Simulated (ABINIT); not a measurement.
A calculation with ABINIT 10.8.3 (patched build) of AgI (native input, structure from a POSCAR):

Contents of run.abi:

```
# Pseudopotentials
pp_dirpath "./"
pseudos "I.GGA_PBE-JTH.xml, Ag.GGA_PBE-JTH.xml"

# Structure
structure "poscar:POSCAR"
natom 2

# Plane-wave basis
ecut 17.0
pawecutdg 34.0

# k points
kptopt 1
ngkpt 8 8 8
nshiftk 1
shiftk 0.0 0.0 0.0

# Exchange and correlation
ixc 11

# Bands and occupations
nband 13
occopt 3
tsmear 0.05 eV

# SCF cycle
nstep 100
tolvrs 1.0e-9

# Output
iomode 3
prtwf 0
prtden 0
prteig 0
prtebands 0
enunit 2
```

The input POSCAR:

```
AgI
1.0
    0.0000000000      3.0845000000      3.0845000000
    3.0845000000      0.0000000000      3.0845000000
    3.0845000000      3.0845000000      0.0000000000
I Ag
1 1
Direct
    0.5000000000      0.5000000000      0.5000000000  I
    0.0000000000      0.0000000000      0.0000000000  Ag
```

Potentials or basis: JTH PAW PBE v2.0.

Command:

```console
$ abinit run.abi > log 2>&1
```

Measurements of this composition are mostly on another form, of space group No. 229.

Question: Write the same calculation in another form: ASE script, Cartesian positions.

Answer: As run:

Contents of run.py:

```python
import json, os
import numpy as np
from ase.units import GPa
from ase.calculators.abinit import Abinit, AbinitProfile
from ase.io import read

atoms = read('AgI.xyz')

profile = AbinitProfile(command='abinit', pp_paths=[os.path.abspath('pseudos')])
params = dict(
    pps='pawxml', xc='PBE',
    ecut=462.5936,
    pawecutdg=925.1871,
    kptopt=1,
    ngkpt=[8, 8, 8],
    nshiftk=1,
    shiftk=[0.0, 0.0, 0.0],
    ixc=11,
    nband=13,
    occopt=3,
    tsmear=0.05,
    nstep=100,
    tolvrs=1e-09,
    prtwf=0,
    prtden=0,
)

atoms.calc = Abinit(profile=profile, directory='run', **params)
energy = atoms.get_potential_energy()
forces = atoms.get_forces()
stress = atoms.get_stress()
print(f'energy {energy:.6f} eV')
print('forces (eV/A)')
print(np.round(forces, 5))
print('stress (GPa, Voigt, tension positive)', np.round(stress / GPa, 4))
json.dump(dict(energy=energy, forces=forces.tolist(), stress=stress.tolist(), cell=atoms.cell.tolist(), frac=atoms.get_scaled_positions(wrap=False).tolist()), open('results.json', 'w'))
```

File AgI.xyz:

```xyz
2
Lattice="0.0000000000 3.0845000000 3.0845000000 3.0845000000 0.0000000000 3.0845000000 3.0845000000 3.0845000000 0.0000000000" Properties=species:S:1:pos:R:3 pbc="T T T"
I      3.0845000000      3.0845000000      3.0845000000
Ag     0.0000000000      0.0000000000      0.0000000000
```

Potentials or basis: JTH PAW PBE v2.0.

Run with:

```bash
$ python run.py
```

Both were run:

|  | native input, structure from a POSCAR | ASE script, Cartesian positions |
| --- | --- | --- |
| Pressure | -0.1 GPa | -0.1 GPa |
| Band gap on the k mesh | 0.72 eV, indirect (least direct gap 2.26 eV) | 0.72 eV, indirect (least direct gap 2.26 eV) |
| Valence electrons inside the program's atomic spheres | I 3.96; Ag 9.64 | I 3.96; Ag 9.64 |

Keys that steer only the numerical path or the files written may differ.

Caveat: spin-orbit coupling is left out, which moves the levels of the heavy elements.

Of two timed runs behind this (PBE single point; inputs of 2 atoms), the shorter took 20 s of wall time and the longer 21 s, on one thread of Arm Neoverse V1. The hosts were shared with other jobs, which can slow a run.
